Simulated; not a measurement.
# SnP, vacancy hop by nudged elastic band

Input:

```yaml
crystal:
  lattice:
    - [0.0, 7.727922, 6.4e-07]
    - [7.727922, 0.0, 6.4e-07]
    - [5.79594225, 5.79594225, -9.02145504]
  atoms:
    - { symbol: Sn, position: [0.00207351, 0.0057687, -0.00247104] }
    - { symbol: P, position: [0.21685461, 0.20995645, 0.04849055] }
    - { symbol: Sn, position: [-0.00457924, -0.00138535, 0.33400288] }
    - { symbol: P, position: [0.21609331, 0.21579617, 0.37831365] }
    - { symbol: Sn, position: [0.00156349, -0.00253041, 0.66440626] }
    - { symbol: P, position: [0.20954787, 0.21346684, 0.71601964] }
    - { symbol: P, position: [0.2116159, 0.71771914, 0.04837792] }
    - { symbol: Sn, position: [-7.394e-05, 0.49860662, 0.33351074] }
    - { symbol: P, position: [0.21447795, 0.7205862, 0.37893908] }
    - { symbol: Sn, position: [0.00158014, 0.51088626, 0.66333752] }
    - { symbol: P, position: [0.21214801, 0.71420881, 0.71234234] }
    - { symbol: Sn, position: [0.5027632, -0.00287551, 0.00011582] }
    - { symbol: P, position: [0.7144379, 0.21675634, 0.044748] }
    - { symbol: Sn, position: [0.49340986, -0.01104269, 0.34112995] }
    - { symbol: P, position: [0.71518713, 0.21437406, 0.38037592] }
    - { symbol: Sn, position: [0.50239807, -0.00430455, 0.67009197] }
    - { symbol: P, position: [0.71861917, 0.2104913, 0.71501437] }
    - { symbol: Sn, position: [0.49828141, 0.50188152, 0.00029586] }
    - { symbol: P, position: [0.70866181, 0.71286365, 0.05258418] }
    - { symbol: Sn, position: [0.49730605, 0.49723564, 0.3334879] }
    - { symbol: P, position: [0.71294815, 0.71522754, 0.38029398] }
    - { symbol: Sn, position: [0.50018274, 0.50114183, 0.66356846] }
    - { symbol: P, position: [0.71894123, 0.72017052, 0.7123966] }
kpoints:
  mp_grid: { grid: [2, 2, 2] }
magnetization:
  spin_polarized: false
scf:
  occupations: { method: fermi_dirac, width: 0.05 }
hamiltonian:
  pseudopotentials: { kind: paw }
  xc: pbe
basis:
  ecutwfc: 420
neb:
  images: 3
  relax_end_points: true
  climbing: true
  f_tol: 0.1
  max_iterations: 40
  order_check: false
  final_atoms:
    - { symbol: Sn, position: [0.00136318, 0.50288458, -0.00330423] }
    - { symbol: P, position: [0.21685461, 0.20995645, 0.04849055] }
    - { symbol: Sn, position: [-0.00457924, -0.00138535, 0.33400288] }
    - { symbol: P, position: [0.21609331, 0.21579617, 0.37831365] }
    - { symbol: Sn, position: [0.00156349, -0.00253041, 0.66440626] }
    - { symbol: P, position: [0.20954787, 0.21346684, 0.71601964] }
    - { symbol: P, position: [0.2116159, 0.71771914, 0.04837792] }
    - { symbol: Sn, position: [-7.394e-05, 0.49860662, 0.33351074] }
    - { symbol: P, position: [0.21447795, 0.7205862, 0.37893908] }
    - { symbol: Sn, position: [0.00158014, 0.51088626, 0.66333752] }
    - { symbol: P, position: [0.21214801, 0.71420881, 0.71234234] }
    - { symbol: Sn, position: [0.5027632, -0.00287551, 0.00011582] }
    - { symbol: P, position: [0.7144379, 0.21675634, 0.044748] }
    - { symbol: Sn, position: [0.49340986, -0.01104269, 0.34112995] }
    - { symbol: P, position: [0.71518713, 0.21437406, 0.38037592] }
    - { symbol: Sn, position: [0.50239807, -0.00430455, 0.67009197] }
    - { symbol: P, position: [0.71861917, 0.2104913, 0.71501437] }
    - { symbol: Sn, position: [0.49828141, 0.50188152, 0.00029586] }
    - { symbol: P, position: [0.70866181, 0.71286365, 0.05258418] }
    - { symbol: Sn, position: [0.49730605, 0.49723564, 0.3334879] }
    - { symbol: P, position: [0.71294815, 0.71522754, 0.38029398] }
    - { symbol: Sn, position: [0.50018274, 0.50114183, 0.66356846] }
    - { symbol: P, position: [0.71894123, 0.72017052, 0.7123966] }
```

Run with:

```bash
dft run input.yaml --threads 4 --pin off --max-ram 8192MiB --backend cpu --events-out ev --progress --plain --runs-dir out
```

Origin of the cell: a database entry, scaled a little.

The cell is 2×2×3 cells of SnP with one Sn taken out; atom 1 (Sn) hops into the empty site, 3.84 Å away before the end points are relaxed. All atoms were shaken by about 0.02 Å first.

Output (shortened):

```
SCF iter   1: F=—  HF=-75332.536061 eV  Δρ=2.66e-3  dr2=7.00e-2  defer=68
SCF iter   2: F=—  HF=-75332.514122 eV  Δρ=1.58e-3  dr2=2.90e-2  defer=85
SCF iter   3: F=—  HF=-75332.508543 eV  Δρ=6.24e-4  dr2=3.85e-3  defer=85
[… 4 lines left out …]
SCF iter   8: F=—  HF=-75332.507557 eV  Δρ=1.36e-5  dr2=1.88e-6  defer=94
SCF iter   9: F=—  HF=-75332.507558 eV  Δρ=5.31e-6  dr2=3.81e-7  defer=94
SCF iter  10: F=-75332.507558 eV  HF=-75332.507558 eV  Δρ=1.67e-6  dr2=3.27e-8
NEB iter   1: max|band force component| = 8.060e0 eV/Å  barrier→ = 4.8456 eV  barrier← = 4.7375 eV  Δτ_max = 0.2000 Å  (51 SCF iters)
NEB iter   2: max|band force component| = 3.544e0 eV/Å  barrier→ = 2.2488 eV  barrier← = 2.1407 eV  Δτ_max = 0.1404 Å  (28 SCF iters)
NEB iter   3: max|band force component| = 1.259e0 eV/Å  barrier→ = 1.4820 eV  barrier← = 1.3740 eV  Δτ_max = 0.1949 Å  (25 SCF iters)
NEB iter   4: max|band force component| = 6.676e-1 eV/Å  barrier→ = 1.0796 eV  barrier← = 0.9715 eV  Δτ_max = 0.1972 Å  (24 SCF iters)
NEB iter   5: max|band force component| = 4.400e-1 eV/Å  barrier→ = 0.8493 eV  barrier← = 0.7413 eV  CI = image 2  Δτ_max = 0.1941 Å  (23 SCF iters)
NEB iter   6: max|band force component| = 6.511e-1 eV/Å  barrier→ = 0.8601 eV  barrier← = 0.7521 eV  CI = image 2  Δτ_max = 0.0984 Å  (24 SCF iters)
NEB iter   7: max|band force component| = 7.349e-1 eV/Å  barrier→ = 0.8752 eV  barrier← = 0.7672 eV  CI = image 2  Δτ_max = 0.1946 Å  (25 SCF iters)
NEB iter   8: max|band force component| = 7.089e-1 eV/Å  barrier→ = 0.9178 eV  barrier← = 0.8098 eV  CI = image 2  Δτ_max = 0.2000 Å  (26 SCF iters)
NEB iter   9: max|band force component| = 4.283e-1 eV/Å  barrier→ = 0.9124 eV  barrier← = 0.8043 eV  CI = image 2  Δτ_max = 0.1336 Å  (26 SCF iters)
NEB iter  10: max|band force component| = 1.364e-1 eV/Å  barrier→ = 0.8888 eV  barrier← = 0.7807 eV  CI = image 2  Δτ_max = 0.0757 Å  (22 SCF iters)
NEB iter  11: max|band force component| = 1.021e-1 eV/Å  barrier→ = 0.8784 eV  barrier← = 0.7704 eV  CI = image 2  Δτ_max = 0.0661 Å  (24 SCF iters)
NEB iter  12: max|band force component| = 1.210e-1 eV/Å  barrier→ = 0.8761 eV  barrier← = 0.7681 eV  CI = image 2  Δτ_max = 0.0332 Å  (22 SCF iters)
NEB iter  13: max|band force component| = 1.404e-1 eV/Å  barrier→ = 0.8747 eV  barrier← = 0.7666 eV  CI = image 2  Δτ_max = 0.0331 Å  (22 SCF iters)
NEB iter  14: max|band force component| = 1.649e-1 eV/Å  barrier→ = 0.8738 eV  barrier← = 0.7658 eV  CI = image 2  Δτ_max = 0.0659 Å  (20 SCF iters)
NEB iter  15: max|band force component| = 1.900e-1 eV/Å  barrier→ = 0.8736 eV  barrier← = 0.7655 eV  CI = image 2  Δτ_max = 0.1304 Å  (20 SCF iters)
NEB iter  16: max|band force component| = 1.950e-1 eV/Å  barrier→ = 0.8734 eV  barrier← = 0.7654 eV  CI = image 2  Δτ_max = 0.1926 Å  (18 SCF iters)
NEB iter  17: max|band force component| = 1.253e-1 eV/Å  barrier→ = 0.8733 eV  barrier← = 0.7653 eV  CI = image 2  Δτ_max = 0.0731 Å  (19 SCF iters)
NEB iter  18: max|band force component| = 5.655e-2 eV/Å  barrier→ = 0.8733 eV  barrier← = 0.7652 eV  CI = image 2  Δτ_max = 0.0000 Å  (18 SCF iters)
--- NEB band (5 images, 18 band iterations, 437 SCF iterations, 127 more in tests of the images' electronic states and relaxations of end points) ---
  forward barrier  = 0.873272 eV
  backward barrier = 0.765222 eV
  lagrangian_above_aufbau_ev (what the smearing adds, to first order; not taken off the barriers): saddle image -0.027729 eV, end points -0.067825 and -0.038621 eV
  climbing image's point = of an order that was not read
  energies are F+E_penalty+E_count in eV, relative to image 0
  image     s (Å)  Δ vs image 0  max|band force component| (eV/Å)
      0    0.0000      0.000000                                 —
      1    1.0407      0.222572                          5.655e-2
  *   2    2.0813      0.873272                          5.563e-3
      3    3.6797      0.824578                          2.122e-3
      4    5.2782      0.108051                                 —
```

The converged band:

| image | path over all atoms (Å) | ΔF (eV) | Sn x | y | z (Å) |
| --- | --- | --- | --- | --- | --- |
| 0 | 0.00 | 0.000 | 0.00 | 0.00 | -0.08 |
| 1 | 1.04 | 0.223 | 0.31 | 0.01 | 0.03 |
| 2 | 2.08 | 0.873 | 1.20 | 0.00 | 0.36 |
| 3 | 3.68 | 0.825 | 2.55 | 0.03 | 0.46 |
| 4 | 5.28 | 0.108 | 3.86 | 0.00 | -0.04 |

Highest image (2), forces in eV/Å:

```xyz
23
Lattice="0.000 7.728 0.000 7.728 0.000 0.000 5.796 5.796 -9.021" Properties=species:S:1:pos:R:3:forces:R:3 pbc="T T T" image=2
Sn    1.200    0.003    0.358    0.001    0.006   -0.004
P     1.996    2.243   -0.527    0.003   -0.004   -0.003
Sn    1.989    1.943   -3.100   -0.001    0.000    0.002
P     3.888    3.871   -3.532    0.000    0.000   -0.001
Sn    3.854    3.923   -6.187   -0.002    0.000    0.000
P     5.877    5.800   -6.300    0.002   -0.001    0.001
P     5.909    1.967   -0.368    0.004    0.003    0.001
Sn    5.807    1.931   -2.967    0.000   -0.001   -0.001
P     7.743    3.842   -3.390    0.001    0.000    0.002
Sn    7.786    3.832   -5.949   -0.001    0.000    0.000
P     9.496    5.807   -6.722    0.002   -0.001    0.001
Sn   -0.046    3.871   -0.040   -0.004    0.001    0.001
P     1.975    5.488   -0.566   -0.003   -0.004    0.000
Sn    1.961    5.774   -3.162    0.000    0.000    0.001
P     3.890    7.708   -3.489    0.000    0.000    0.001
Sn    3.855    7.670   -6.146   -0.002    0.001   -0.001
P     5.827    9.658   -6.462    0.001    0.000    0.000
Sn    4.098    3.846    0.028    0.003    0.000    0.002
P     5.866    5.761   -0.328   -0.004    0.000   -0.001
Sn    5.806    5.789   -2.929    0.001    0.000    0.001
P     7.749    7.730   -3.267    0.001    0.000    0.000
Sn    7.788    7.740   -5.865   -0.002    0.001    0.000
P     9.675    9.649   -6.395    0.002    0.000   -0.002
```

Barrier of this path: 0.87 eV forwards, 0.77 eV backwards, after 18 band iterations.

Caveats: the k mesh is coarse if the cell is a metal; a small cell with a neutral vacancy and no spin, whose shape can make like sites unlike; the cell is held at a rescaled volume, and strain moves barriers; the hop was drawn among near neighbours and need not be the easiest path; few images and a loose tolerance, and neither the top nor the ends were tested for their order; another atom moves far along the path.

Time: 16 min on 4 threads of Arm Neoverse V1 (shared host), peak memory 3 GiB, from the program's own first density.
